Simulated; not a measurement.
input.yaml

```yaml
crystal:
  lattice:
    - [3.30221434, -0.00889707, -0.00495368]
    - [-0.00889707, 3.27161233, -0.00166209]
    - [-0.00495368, -0.00166209, 3.28393135]
  atoms:
    - { symbol: Mg, position: [0.4995704204, 0.5015833078, 0.469358699] }
    - { symbol: Au, position: [0.0004295796, -0.0015833078, 0.030641301] }
basis:
  ecutwfc: 420
kpoints:
  mp_grid: { grid: [12, 12, 12] }
hamiltonian:
  xc: pbe
scf:
  occupations: { method: gaussian, width: 0.1 }
output:
  forces: true
  stress: true
  eigenvalues: true
```

It can be run as
```bash
dft run input.yaml --threads 1 --pin off --backend cpu --events-out ev --progress --plain --runs-dir out  # memory cap (--max-ram) not shown
```

Method: DFT PBE, scalar-relativistic, plane waves, PAW.

Abridged output (iterations and final results):

```
SCF iter   1: F=—  HF=-15074.284295 eV  |F-HF|=—  |Δ(HF+E_count)|=         —  Δρ=1.17e-3  dr2=6.05e-4  ethr=1.77e-3  ⟨swp⟩=4.9  Hψ=69707  notcnv=0
SCF iter   2: F=—  HF=-15074.285373 eV  |F-HF|=—  |Δ(HF+E_count)|=   1.08e-3  Δρ=7.11e-4  dr2=2.37e-4  ethr=2.09e-6  ⟨swp⟩=2.4  Hψ=32695  notcnv=0
SCF iter   3: F=—  HF=-15074.285346 eV  |F-HF|=—  |Δ(HF+E_count)|=   2.70e-5  Δρ=1.35e-4  dr2=1.03e-5  ethr=8.19e-7  ⟨swp⟩=2.1  Hψ=19588  notcnv=0
SCF iter   4: F=—  HF=-15074.285320 eV  |F-HF|=—  |Δ(HF+E_count)|=   2.63e-5  Δρ=7.84e-5  dr2=2.41e-6  ethr=3.54e-8  ⟨swp⟩=2.0  Hψ=21845  notcnv=0
SCF iter   5: F=—  HF=-15074.285320 eV  |F-HF|=—  |Δ(HF+E_count)|=   3.73e-7  Δρ=2.05e-5  dr2=1.65e-7  ethr=8.31e-9  ⟨swp⟩=2.0  Hψ=21508  notcnv=0
SCF iter   6: F=-15074.285320 eV  HF=-15074.285320 eV  |F-HF|=5.57e-9  |Δ(HF+E_count)|=   6.34e-8  Δρ=4.51e-6  dr2=6.22e-9  ethr=3.45e-10  ⟨swp⟩=5.5  Hψ=61700  notcnv=0
SCF 1 converged in 6 iterations: F = -15074.285320 eV  dr2 = 6.22e-9
SCF converged after 6 iterations
Free energy (F): -15074.285320 eV
Harris-Foulkes:  -15074.285320 eV  (|F-HF|=5.57e-9)
Internal energy: -15074.282026 eV  (E = F + TS)
E sigma→0 (E₀):  -15074.283673 eV
Entropy (-TS):   -0.003294 eV (-1.647 meV/atom)
Fermi energy:    13.890929 eV
--- Per-component energies (eV) ---
  E_band       = -618.828906
  E_kinetic    = 681.858409
  E_local      = -3514.165618  (includes V_loc(G=0)·N_el)
  E_nonlocal   = 167.052177
  E_hartree    = 1374.673518
  E_xc         = -258.445832
  E_vxc        = -314.533921  (∫ρ·V_xc dr)
  E_paw        = -9998.040965  (= ΣΔE_a)
  E_vpaw       = -388.385360  (= ΣTr[D̂ρ^β])
  E_aug_tail   = 0.001403  (compensation charges beyond the density's cutoff)
  E_ewald      = -3527.215117
  E_smearing   = -0.003294  (= −TS)
--- Forces (eV/Å), atoms counted from 1 ---
  atom   1  Mg     0.01792972    -0.03312478     0.62883939
  atom   2  Au    -0.01792731     0.03312413    -0.62885392
--- Stress (GPa, compression-positive) ---
        3.057521       0.318624       0.192801
        0.318624       3.074982      -0.061606
        0.192801      -0.061606       2.136944
  P = ⅓ Tr σ = 2.7565 GPa (27.565 kbar)
--- Band table (eV; the first three rows and the last of 868) ---
  k-point 0: bands = ["-92.1180", "-61.8588", "-43.5381", "-43.5342", "-43.5258", "-28.6093", "-28.6065", "-28.6064", "4.9705", "8.2171", "8.2434", "9.9028", "9.9198", "9.9516", "19.1569", "19.2969", "19.4197", "22.7604", "22.8130"]
  k-point 1: bands = ["-92.1180", "-61.8587", "-43.5380", "-43.5341", "-43.5273", "-28.6102", "-28.6065", "-28.6064", "5.0795", "8.2352", "8.2945", "9.8688", "9.8997", "9.9106", "18.3523", "19.3063", "19.5675", "22.6735", "23.2355"]
  k-point 2: bands = ["-92.1179", "-61.8586", "-43.5377", "-43.5338", "-43.5314", "-28.6126", "-28.6063", "-28.6062", "5.3961", "8.2834", "8.4452", "9.7344", "9.7703", "9.9241", "16.6675", "19.7308", "19.9888", "22.4346", "23.5174"]
  k-point 867: bands = ["-92.1167", "-61.8568", "-43.5568", "-43.5536", "-43.5450", "-28.6201", "-28.6179", "-28.6165", "8.1191", "8.1416", "8.1613", "10.6496", "10.6858", "15.8517", "15.8693", "15.9340", "16.4805", "18.4388", "19.8471"]
```

The run converged.

Spin–orbit coupling is left out, which can shift energies with elements as heavy as these.

The PBE single point behind this (2 atoms in its input) took 46 s on one thread (processor not recorded). The program was a development build.
